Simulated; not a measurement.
MnIr: energy against total moment

All numbers below come from DFT PBE, scalar-relativistic, plane waves, PAW.

```
CELL_PARAMETERS angstrom
2.72590 0.00000 0.00000
0.00000 2.72590 0.00000
0.00000 0.00000 3.64300
ATOMIC_POSITIONS crystal
Mn 0.50000 0.50000 0.50000
Ir 0.00000 0.00000 0.00000
```

```json
{"plane-wave cutoff": "420 eV", "Γ-centred k-mesh": "16×16×12", "occupation rule": "Gaussian smearing, 0.1 eV"}
```

The total moment of the cell is held at each value, at fixed atoms.

Site moments are spin moments in atom-centred spheres that scale with the neighbour distance.

```tsv
held moment (μB/cell)	E above lowest (meV/atom)	P (GPa)	site moments (μB)
0.00	68.6	-17.3	none over 0.05
0.62	38.6	-15.1	Mn +0.82, Ir -0.18
1.25	0.0	-12.4	Mn +1.43, Ir -0.17
1.88	0.5	-8.0	Mn +1.99, Ir -0.11
2.50	2.9	-1.3	Mn +2.59, Ir -0.11
3.12	22.0	4.7	Mn +2.99, Ir +0.06
3.75	98.7	10.3	Mn +3.28, Ir +0.34
4.38	241.3	16.9	Mn +3.53, Ir +0.62
5.00	438.6	24.7	Mn +3.77, Ir +0.91
```

Run times: 9 timed runs behind this (PBE single point; inputs of 2 atoms) took 6.2 to 20 s of wall time each (median 17 s), on one thread of Intel Xeon 6975P-C (Granite Rapids). The hosts were shared with other jobs. The program was a development build.
